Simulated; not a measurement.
The system is GdPd3.

```xyz
4
Lattice="4.0800 0.0000 0.0000 0.0000 4.0800 0.0000 0.0000 0.0000 4.0800" Properties=species:S:1:pos:R:3 pbc="T T T"
Gd    0.0000    0.0000    0.0000
Pd    2.0400    2.0400    0.0000
Pd    2.0400    0.0000    2.0400
Pd    0.0000    2.0400    2.0400
```

```yaml
Program: an electronic-structure code
Task: relaxation of cell and atoms
Functional: PBE
Dispersion: D4
Potentials_or_basis: built-in PAW
Cutoff: "420 eV (not typed: the program's choice for these potentials)"
k_mesh: 7 × 7 × 7
Occupations: fermi-dirac, width 0.05 eV
Spin: collinear spin, ferromagnetic start
Starting_moments: "[7.0, 0.0, 0.0, 0.0] μB"
```

At the start: volume 16.98 Å³/atom.

Where does the relaxation end?

It ends after 4 steps and the volume is 17.31 Å³/atom (+1.9 %); space group Pm-3m (No. 221, to 0.05 Å); moment 7.04 μB per cell.

The path:
```
step  energy change (eV)  largest force (eV/Å)  volume (Å³)
   1              0.0000                0.0000        67.92
   2             -0.0103                0.0000        69.32
   3             -0.0104                0.0000        69.24
   4             -0.0108                0.0000        69.24
```

Final structure:
```
Gd Pd
1.0
     4.10625    0.00000    0.00000
     0.00000    4.10625    0.00000
     0.00000    0.00000    4.10625
Gd Pd
1 3
Direct
  0.00000 0.00000 0.00000
  0.50000 0.50000 0.00000
  0.50000 0.00000 0.50000
  0.00000 0.50000 0.50000
```

Caveat: the plane-wave basis is chosen anew once the cell has moved, so the energies of steps on either side of that aren't comparable; without U or exact exchange the f levels are misplaced, which can close gaps and shift moments and volumes.

Cost: the PBE+D4 cell relaxation behind this (4 atoms in its input) took 25 s of wall time on 2 threads of Intel Xeon Platinum 8375C (Ice Lake), with a peak memory of 0.46 GiB. The command was `dft run input.yaml --threads 2 --pin off --max-ram 5632MiB --backend cpu --events-out ev --progress --plain --runs-dir out`. The host was shared with other jobs. The program was a development build.
